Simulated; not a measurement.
Squeezing and stretching Ge2Pt

Reference cell: a COD entry, its atoms then relaxed with PBE in this cell.

Space group Pnnm (No. 58); a = 5.7790, b = 6.1970, c = 2.9140 Å.

```csv
site,Wyckoff,site symmetry,x,y,z
Ge,4g,..m,0.1657,0.6281,0.0000
Pt,2a,..2/m,0.0000,0.0000,0.0000
```

One atom of each set is listed.

The numbers come from a DFT calculation (PBE, plane waves and PAW, scalar-relativistic, 420 eV cutoff, Γ-centred 8×8×16 k-points, Fermi–Dirac smearing 0.05 eV).

The cell is scaled uniformly, and the ions relax again at each size.

| V/V₀ | pressure (GPa) |
| --- | --- |
| 0.94 | ? |
| 0.96 | 12.7 |
| 0.98 | 9.1 |
| 1.00 | 6.0 |
| 1.02 | 3.1 |
| 1.04 | 0.6 |
| 1.06 | -1.6 |

Question: Estimate the row at V/V₀ = 0.94 and the bulk modulus.

Answer: pressure (GPa): 16.8. Worked: a parabola in ln(V/V₀) through the other 6 rows gives 16.7 GPa there. It crosses zero pressure at V/V₀ = 1.045, the equilibrium volume of this functional, where the bulk modulus is B = −dP/d ln V = 119 GPa. The shape of the cell is held, so in this non-cubic crystal both values are those of uniform scaling, and B is an upper bound to the hydrostatic one.

Timing: 7 timed runs behind this (inputs of 6 atoms) took 35 to 58 s of wall time each (median 48 s), on one thread of AMD EPYC 9R45 (Zen 5). Launch command: `dft run input.yaml --threads 1 --pin off --max-ram 3072MiB --backend cpu --events-out ev --progress --plain --runs-dir out`. The hosts were shared with other jobs. The program was a development build.
